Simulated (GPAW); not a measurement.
Crystal: BaTiO3.

```
Ba Ti O
1.0
     2.82737    1.63238    2.31839
    -2.82737    1.63238    2.31839
     0.00000   -3.26476    2.31839
Ba Ti O
1 1 3
Direct
  0.00000 0.00000 0.00000
  0.48450 0.48450 0.48450
  0.50860 0.01750 0.50860
  0.50860 0.50860 0.01750
  0.01750 0.50860 0.50860
```

```yaml
Program: GPAW 26.7.0
Task: relaxation of cell and atoms
Functional: revTPSS
Dispersion: D3
Potentials_or_basis: GPAW PAW data sets (gpaw-data 1.2.1)
Cutoff: 800 eV
Basis: pw
k_mesh: 4 × 4 × 4
Occupations: fermi-dirac, width 0.05 eV
Spin: no spin polarisation
```

At the start: pressure 0.5 GPa; volume 12.84 Å³/atom.

Where does the relaxation end?

Over 10 steps the energy falls by 3.5 meV/atom and the volume is 12.72 Å³/atom (-1.0 %); space group R3m (No. 160, to 0.05 Å).

Step by step:
```tsv
step	energy change (eV)	largest force (eV/Å)	pressure (GPa)	volume (Å³)
1	0.0000	0.4328	0.49	64.20
2	-0.0066	0.3245	-0.01	64.22
3	-0.0147	0.1038	-1.00	64.22
4	-0.0155	0.0612	-1.07	64.17
5	-0.0163	0.0550	-0.96	64.03
6	-0.0170	0.0552	-0.60	63.83
7	-0.0173	0.0587	-0.16	63.64
8	-0.0174	0.0465	0.05	63.58
9	-0.0175	0.0320	0.10	63.57
10	-0.0175	0.0192	0.09	63.58
```

Final structure:
```xyz
5
Lattice="2.8200 1.6281 2.3080 -2.8200 1.6281 2.3080 0.0000 -3.2563 2.3080" Properties=species:S:1:pos:R:3 pbc="T T T"
Ba    0.0000    0.0000   -0.0018
Ti    0.0000    0.0000    3.3995
O     1.4006   -0.8086    2.3739
O     0.0000    1.6172    2.3739
O    -1.4006   -0.8086    2.3739
```

Caveat: the k mesh is coarse; the real-space grid changes only in steps as the cell moves; the PAW data sets were made with another functional, which shifts forces and pressure a little.

Time and hardware: the revTPSS+D3 cell relaxation behind this (5 atoms in its input) took 14 min (wall time) on one thread of Arm Neoverse V2. The host was shared with other jobs, which can slow a run.
